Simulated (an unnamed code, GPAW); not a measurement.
# BeCl₂ with GLLB-SC from a Python script

These are simulated results from GPAW 26.7.0, not measurements. The cell began as a measured structure and was relaxed with r2SCAN+rVV10 in plane waves (unnamed code). All runs are without spin polarisation.

It is orthorhombic, Ibam (No. 72); a = 5.147 Å, b = 9.698 Å, c = 5.203 Å in the conventional setting, 21.64 Å³ an atom. Be is surrounded by 4 Cl at 2.03 Å; Cl is surrounded by 2 Be at 2.03 Å.

GLLB-SC is a model potential. Its fundamental gap is the Kohn-Sham gap plus a derivative discontinuity, which the script evaluates at the band edges among the listed k points. Its total energy isn't variational and serves nothing here.

The script, run.py:

```python
import json
from ase import Atoms
from gpaw import GPAW, PW, FermiDirac

atoms = Atoms(['Be', 'Be', 'Cl', 'Cl', 'Cl', 'Cl'],
              cell=[[-2.57358099, 4.84885093, 2.60157428], [2.57358099, -4.84885093, 2.60157428], [2.57358099, 4.84885093, -2.60157428]],
              scaled_positions=[[0.25, 0.25, 0.0], [0.75, 0.75, 0.0], [0.11352951, 0.213172215, 0.326701726], [0.88647049, 0.786827785, 0.673298274], [0.38647049, 0.713172215, 0.099642705], [0.61352951, 0.286827785, 0.900357295]],
              pbc=True)
calc = GPAW(mode=PW(400), xc='GLLBSC', kpts={'size': (4, 4, 4), 'gamma': True},
            occupations=FermiDirac(0.02), maxiter=100, legacy_gpaw=True, txt='gpaw.txt')
atoms.calc = calc
res = {'energy': atoms.get_potential_energy(force_consistent=True)}
res['electrons'] = calc.get_number_of_electrons()
res['k'] = calc.get_ibz_k_points().tolist()
res['levels'] = [calc.get_eigenvalues(kpt=i).tolist() for i in range(len(res['k']))]
points = [[0.0, 0.0, 0.0], [0.5, -0.5, 0.5], [0.320427, -0.320427, 0.679573], [-0.320427, 0.320427, 0.320427], [0.321967, 0.321967, -0.321967], [0.678033, -0.321967, 0.321967], [0.0, 0.5, 0.0], [0.25, 0.25, 0.25], [0.5, 0.0, 0.0], [0.260417, -0.260417, -0.270833]]
bands = calc.fixed_density(kpts=points, symmetry='off', nbands=round(res['electrons']) // 2 + 6, convergence={'bands': -2}, txt='bands.txt')
res['points'] = [bands.get_eigenvalues(kpt=i).tolist() for i in range(len(points))]
homo, lumo = bands.get_homo_lumo()
potential = calc.hamiltonian.xc.response.calculate_discontinuity_potential(homo, lumo)
res['discontinuity'] = bands.hamiltonian.xc.response.calculate_discontinuity(potential)
json.dump(res, open('results.json', 'w'))
print('free energy (eV):', round(res['energy'], 5))
```

Command: `python run.py`.

The log gpaw.txt, trimmed of paths, versions and times, then the last line on the terminal. An iter line gives the energy in eV and the logarithms of the changes of orbitals (plane waves alone) and density (c: converged):

```
___ ___ ___ _ _ _
 |   |   |_  | | | |

 | | | | | . | | | |

 |__ |  _|___|_____|  26.7.0
 |___|_|

Input parameters:
  kpts: {gamma: True,
         size: (4, 4, 4)}
  maxiter: 100
  mode: {ecut: 400.0,
         name: pw}
  occupations: {fixmagmom: False,
                name: fermi-dirac,
                width: 0.02}
  xc: GLLBSC

System changes: positions, numbers, cell, pbc, initial_charges, initial_magmoms

Initialize ...

species:
  Be:
    name:    Beryllium
    Z:       4.0
    valence: 2
    core:    2
    charge:  0.0  # [|e|]
    compensation charges:
      type: gauss
      rc: 0.25  # [Å]
      lmax: 2
    cutoffs:
      filter: 1.42  # [Å]
      core: 1.84  # [Å]
    projectors
    | kind |    occ | energy [eV] | rcut [Å] |

    |------|--------|-------------|----------|

    |   2s |  2.000 |      -8.330 |    0.794 |

    |   2p |  0.000 |      -4.422 |    0.794 |

    |    s |        |      18.882 |    0.794 |

    Using partial waves for Be as LCAO basis

  Cl:
    name:    Chlorine
    Z:       17.0
    valence: 7
    core:    10
    charge:  0.0  # [|e|]
    compensation charges:
      type: gauss
      rc: 0.25  # [Å]
      lmax: 2
    cutoffs:
      filter: 1.40  # [Å]
      core: 1.49  # [Å]
    projectors
    | kind |    occ | energy [eV] | rcut [Å] |

    |------|--------|-------------|----------|

    |   3s |  2.000 |     -24.525 |    0.794 |

    |   3p |  5.000 |     -12.463 |    0.794 |

    |    s |        |       2.686 |    0.794 |

    |    p |        |      14.748 |    0.794 |

    |    d |        |       0.000 |    0.794 |

    Using partial waves for Cl as LCAO basis

Reference energy: -50933.079032  # eV

Spin-paired calculation

Convergence criteria:
 Maximum [total energy] change in last 3 cyles: 0.0005 eV / valence electron
 Maximum integral of absolute [dens]ity change: 0.0001 electrons / valence electron
 Maximum integral of absolute [eigenst]ate change: 4e-08 eV^2 / valence electron
 Maximum number of scf [iter]ations: 100
 (Square brackets indicate name in SCF output, whereas a 'c' in
 the SCF output indicates the quantity has converged.)

Symmetries present (total): 4

  ( 1  0  0)  ( 0  1  0)  ( 0 -1  0)  (-1  0  0)
  ( 0  1  0)  ( 1  0  0)  (-1  0  0)  ( 0 -1  0)
  ( 0  0  1)  (-1 -1 -1)  ( 1  1  1)  ( 0  0 -1)

64 k-points: 4 x 4 x 4 Monkhorst-Pack grid + [1/8,1/8,1/8]
24 k-points in the irreducible part of the Brillouin zone
       k-points in crystal coordinates                weights
   0:     0.00000000    0.00000000    0.00000000          1/64
   1:     0.00000000    0.00000000    0.25000000          2/64
   2:     0.00000000    0.00000000    0.50000000          1/64
   3:     0.25000000   -0.25000000   -0.25000000          2/64
   4:     0.25000000   -0.25000000    0.00000000          2/64
   5:     0.25000000   -0.25000000    0.25000000          2/64
   6:     0.25000000   -0.25000000    0.50000000          2/64
   7:     0.25000000    0.00000000   -0.25000000          4/64
   8:     0.25000000    0.00000000    0.00000000          4/64
   9:     0.25000000    0.00000000    0.25000000          4/64
          ...
  23:     0.50000000    0.50000000    0.50000000          1/64

Wave functions: Plane wave expansion
  Cutoff energy: 400.000 eV
  Number of coefficients (min, max): 2339, 2374
  Pulay-stress correction: 0.000000 eV/Ang^3 (de/decut=0.000000)
  Using FFTW library
  ScaLapack parameters: grid=1x1, blocksize=None
  Wavefunction extrapolation:
    Improved wavefunction reuse through dual PAW basis

Occupation numbers: Fermi-Dirac:
  width: 0.0200  # eV

Eigensolver
   Davidson(niter=2)

Densities:
  Coarse grid: 30*30*30 grid
  Fine grid: 60*60*60 grid
  Total Charge: 0.000000

Density mixing:
  Method: separate
  Backend: msr1
  Linear mixing parameter: 0.05
  old densities: 10
  Width of damping distribution: 1.1
  Damping of long wavelength oscillations: 20

Hamiltonian:
  XC and Coulomb potentials evaluated on a 60*60*60 grid
  Using the GLLBSC Exchange-Correlation functional
  External potential:
    NoExternalPotential

XC parameters: GLLBSC functional being used consists of
  -----------------------------------------------------------------------
  | Weight | Module     | Description                                   |

  -----------------------------------------------------------------------
  |  1.000 | SCREENING  | GGA_X_PBE_SOL with 2 nearest neighbor stencil |

  |  1.000 | RESPONSE   | eps=0.0500 eV                                 |

  |  1.000 | XC         | GGA_C_PBE_SOL with 2 nearest neighbor stencil |

  -----------------------------------------------------------------------

Total number of cores used: 1

Number of atoms: 6
Number of atomic orbitals: 24
Number of bands in calculation: 24
Number of valence electrons: 32
Bands to converge: occupied

... initialized

Initializing position-dependent things.

Density initialized from atomic densities
Creating initial wave functions:
  24 bands from LCAO basis set
Positions:
   0 Be     0.000000    0.000000    1.300787    ( 0.0000,  0.0000,  0.0000)
   1 Be     0.000000   -0.000000    3.902361    ( 0.0000,  0.0000,  0.0000)
   2 Cl     1.097232    1.100975   -0.000000    ( 0.0000,  0.0000,  0.0000)
   3 Cl     1.476349    3.747876    2.601574    ( 0.0000,  0.0000,  0.0000)
   4 Cl     1.097232   -1.100975    2.601574    ( 0.0000,  0.0000,  0.0000)
   5 Cl     1.476349    5.949826    0.000000    ( 0.0000,  0.0000,  0.0000)

Unit cell:
           periodic     x           y           z      points  spacing
  1. axis:    yes   -2.573581    4.848851    2.601574    30     0.1528
  2. axis:    yes    2.573581   -4.848851    2.601574    30     0.1220
  3. axis:    yes    2.573581    4.848851   -2.601574    30     0.1515

  Lengths:   6.074773   6.074773   6.074773
  Angles:  129.869441  74.083907 129.285792

Effective grid spacing dv^(1/3) = 0.1688

iter:   1   -23.505286
iter:   2   -25.166166   -1.13  -1.19
iter:   3   -24.121391   -1.85  -1.07
iter:   4   -23.970300   -1.46  -1.37
iter:   5   -24.320920   -1.95  -1.28
iter:   6   -24.165027   -2.59  -1.11
iter:   7   -24.125109   -3.95  -1.24
iter:   8   -23.947388   -1.86  -1.25
iter:   9   -24.006495   -2.68  -1.94
iter:  10   -23.972283   -3.58  -2.48
iter:  11   -24.004719   -3.53  -2.40
iter:  12   -24.023174   -4.01  -2.68
iter:  13   -24.022807   -4.94  -3.33
iter:  14   -24.021926c  -5.69  -3.46
iter:  15   -24.021712c  -6.45  -4.04c
iter:  16   -24.021709c  -7.08  -4.29c
iter:  17   -24.021683c  -7.92c -5.12c

Converged after 17 iterations.

Energy contributions relative to reference atoms: (reference = -50933.079032)

Kinetic:        +68.578619
Potential:      -64.694117
External:        +0.000000
XC:             -28.059163
Entropy (-ST):   -0.000000
Local:           +0.152978
SIC:             +0.000000
--------------------------
Free energy:    -24.021683
Extrapolated:   -24.021683

GLLBSC response reference energy: -2.46797 eV (from HOMO)

Showing only first 2 kpts
 Kpt  Band  Eigenvalues  Occupancy
  0    14     -2.61995    2.00000
  0    15     -2.61706    2.00000
  0    16      4.83296    0.00000
  0    17      5.13366    0.00000

  1    14     -2.78576    2.00000
  1    15     -2.58407    2.00000
  1    16      5.44169    0.00000
  1    17      5.87474    0.00000

Fermi level: -1.04528

Gap: 7.301 eV
Transition (v -> c):
  (s=0, k=3, n=15, [0.25, -0.25, -0.25]) -> (s=0, k=0, n=16, [0.00, 0.00, 0.00])
Direct/indirect transitions are different
Direct gap: 7.450 eV
Transition at: (s=0, k=0, n=15, [0.00, 0.00, 0.00])

free energy (eV): -24.02168
```

The gap in the log is over the mesh alone; results.json adds the listed points. GLLB-SC gives a gap of 10.36 eV (7.298 eV Kohn-Sham over the listed points plus 3.058 eV discontinuity). On the same cell, plane-wave PBE (unnamed code, 8×8×8 k points and the special points) gives a gap of 6.45 eV and r2SCAN a gap of 7.03 eV; on shared hosts these took about 13 and 31 core-seconds on the 6-atom cell. Semilocal gaps usually lie below measured ones.
